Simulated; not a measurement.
## Where the states of NbH₂ lie

Space group Fm-3m (No. 225). a = 4.563 Å, b = 4.563 Å, c = 4.563 Å, α = 90.00°, β = 90.00°, γ = 90.00°
```
atom  site  symmetry       x       y       z
  Nb    4a      m-3m  0.0000  0.0000  0.0000
   H    8c      -43m  0.2500  0.7500  0.7500
```

The runs use the primitive cell with vectors (0.000, 2.281, 2.281), (2.281, 0.000, 2.281), (2.281, 2.281, 0.000) Å, to which the k mesh refers.

It takes space group Fm-3m (No. 225, cubic). The conventional cell has a = 4.563 Å, b = 4.563 Å, c = 4.563 Å, α = 90.00°, β = 90.00°, γ = 90.00°. Nb (site symmetry m-3m) has 8 H at 1.98 Å as nearest neighbours. H (site symmetry -43m) has 4 Nb at 1.98 Å as nearest neighbours.

The cell is COD entry 9009022, as deposited and not checked against the literature; nothing was relaxed.

Spin polarisation is left out, and whether a magnetic state lies lower isn't shown here.

All numbers below come from DFT, PBE, all-electron LAPW, scalar-relativistic.

Sampling and basis: a Γ-centred 15×15×15 k mesh, Fermi–Dirac smearing of 0.03 eV, basis error target 1 meV/atom, no spin polarisation.

States per eV and cell, averaged over 0.4 eV, from -10.6 to 0.8 eV, with energies (bin centres) from the Fermi level; empty bins are left out. The partial columns, the largest 4 alone, are projections on Löwdin-orthogonalised atomic shells (those that the program's projection atoms carry: the occupied ones and, for some elements, an empty d or f shell; other empty shells have no column), summed over atoms of an element. Weights on diffuse s and p shells depend on that basis and aren't pure angular character.

```tsv
E (eV)	total	Nb 4d	H 1s	Nb 5s	Nb 4p
-10.5	0.04	0.00	0.02	0.02	0.00
-10.1	0.10	0.00	0.04	0.05	0.00
-9.7	0.14	0.00	0.06	0.06	0.00
-9.3	0.19	0.01	0.09	0.07	0.01
-8.9	0.26	0.03	0.13	0.09	0.01
-8.5	0.48	0.11	0.23	0.11	0.01
-8.1	0.71	0.23	0.33	0.11	0.02
-7.7	0.75	0.27	0.35	0.09	0.02
-7.3	1.51	0.74	0.66	0.08	0.03
-6.9	0.82	0.41	0.37	0.02	0.02
-6.5	0.76	0.32	0.38	0.03	0.02
-6.1	1.92	0.76	1.06	0.04	0.07
-5.7	1.29	0.44	0.77	0.03	0.04
-5.3	0.66	0.20	0.43	0.02	0.02
-4.9	0.15	0.08	0.07	0.00	0.00
-4.5	0.09	0.05	0.04	0.00	0.00
-4.1	0.14	0.10	0.03	0.00	0.00
-3.7	0.28	0.24	0.03	0.01	0.00
-3.3	0.54	0.50	0.03	0.01	0.00
-2.9	0.75	0.71	0.02	0.01	0.01
-2.5	0.74	0.70	0.02	0.01	0.00
-2.1	0.71	0.67	0.01	0.01	0.00
-1.7	0.68	0.65	0.01	0.01	0.00
-1.3	0.82	0.79	0.00	0.01	0.00
-0.9	1.38	1.36	0.00	0.01	0.00
-0.5	0.90	0.89	0.00	0.00	0.00
-0.1	0.92	0.90	0.01	0.00	0.00
0.3	1.48	1.41	0.03	0.02	0.00
0.7	1.23	1.17	0.02	0.02	0.00
```

Q: Which of the resolved shells contributes most within 0.3 eV of the Fermi level?

A: Nb 4d, with 97 % of all states there; H 1s follows with 1 %.

Q: Where is the centre of the filled Nb 4d states between -14 eV and the top of the filled states?

A: -3.26 eV from the Fermi level.

The run behind this (3 atoms in its input) took 23 s of wall time on one thread (processor not recorded). Launch command: `dft run input.yaml --threads 1 --pin off --max-ram 3072MiB --backend cpu --events-out ev --progress --plain --runs-dir out`. The program was a development build.
